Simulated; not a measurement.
# InTe: single point with exchange-only PBE

Crystal: InTe.

```
CELL_PARAMETERS angstrom
0.00000 3.08000 3.08000
3.08000 0.00000 3.08000
3.08000 3.08000 0.00000
ATOMIC_POSITIONS crystal
Te 0.50000 0.50000 0.50000
In 0.00000 0.00000 0.00000
```

```json
{"Program": "unnamed code", "Task": "single point", "Functional": "exchange-only PBE", "Potentials or basis": "built-in PAW", "Cutoff": "420 eV (not typed: the program's choice for these potentials)", "k mesh": "8 × 8 × 8", "Occupations": "fermi-dirac, width 0.05 eV", "Spin": "spin-orbit coupling, no magnetisation"}
```

* Pressure: 12.6 GPa
* Band gap on the k mesh: none (metal or under the smearing width)

Levels at points of the mesh, in eV from the Fermi level:
```tsv
k point	band 26	band 27	band 28	band 29	band 30	band 31
(0.00, 0.00, 0.00)	-2.33	-1.44	-1.44	-1.44	-1.44	4.70
(0.00, 0.00, -0.50)	-1.78	-1.18	-1.18	1.21	1.21	1.82
(0.00, -0.50, -0.50)	-4.15	-3.57	-3.57	-3.10	-3.10	3.03
```

Run time: 6.7 s on 1 thread of Intel(R) Xeon(R) Platinum 8488C (Sapphire Rapids) (shared host), peak memory 0.57 GiB.

Caveat: the PAW data sets come from PBE, with cores solved anew for the run's functional, which leaves a small shift of forces and pressure.
